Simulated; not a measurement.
InAgO2 (started from an entry of an open crystallographic database) was relaxed with 4 functionals, cell and atoms free, the symmetry of the start kept (meshes: PBE 8×8×8, r2SCAN 8×8×8, PBEsol 8×8×8, LDA 8×8×8). No spin polarisation and no zero-point or thermal motion.

The PBEsol result:
```
In Ag O
1.0
     1.64149    0.94772    6.27132
    -1.64149    0.94772    6.27132
     0.00000   -1.89543    6.27132
In Ag O
1 1 2
Direct
  0.50000 0.50000 0.50000
  0.00000 0.00000 0.00000
  0.10956 0.10956 0.10956
  0.89044 0.89044 0.89044
```

It is trigonal, R-3m (No. 166); conventional cell a = 3.283 Å, c = 18.814 Å, 14.63 Å³ an atom. In has 6 O at 2.18 Å; Ag has 2 O at 2.06 Å; O has 1 Ag at 2.06 Å and 3 In at 2.18 Å.

Q: Order the functionals by the relaxed volume, smallest first.
A. PBE
B. LDA
C. r2SCAN
D. PBEsol

A: B (14.13 Å³/atom), D (14.63 Å³/atom), C (14.75 Å³/atom), A (15.34 Å³/atom).

Q: What lattice does LDA give?

A: a = 3.244 Å, c = 18.604 Å; the volume differs by -3.4 % from PBEsol's. In has 6 O at 2.16 Å; Ag has 2 O at 2.03 Å; O has 1 Ag at 2.03 Å and 3 In at 2.16 Å.

Q: How does the cell change with r2SCAN?

A: a = 3.284 Å, c = 18.951 Å; the volume differs by +0.8 % from PBEsol's. In is surrounded by 6 O at 2.18 Å; Ag is surrounded by 2 O at 2.08 Å; O is surrounded by 1 Ag at 2.08 Å and 3 In at 2.18 Å.

Q: Held at the r2SCAN cell, what mean stress do LDA and PBE find, and does its sign point to their own minimum?

A: Yes. LDA -5.65 GPa, and its relaxed volume is -4.2 % from r2SCAN's; PBE +4.69 GPa, and its relaxed volume is +4.0 % from r2SCAN's. Compression counts positive, so a positive stress asks for a larger cell.

Wall-clock times with 4 atoms in the input: PBE band structure, 20 s; LDA single point, 25 s; LDA relaxation, 35 s; PBE relaxation, 45 s; r2SCAN relaxation, 85 s; PBEsol relaxation, 2.2 min. They ran on 2 threads (processor not recorded). Launch command: `dft run input.yaml --threads 2 --pin off --max-ram 2211MiB --backend cpu --events-out ev --progress --plain --runs-dir out`. Each time covers all that its run computed. The program was a development build.
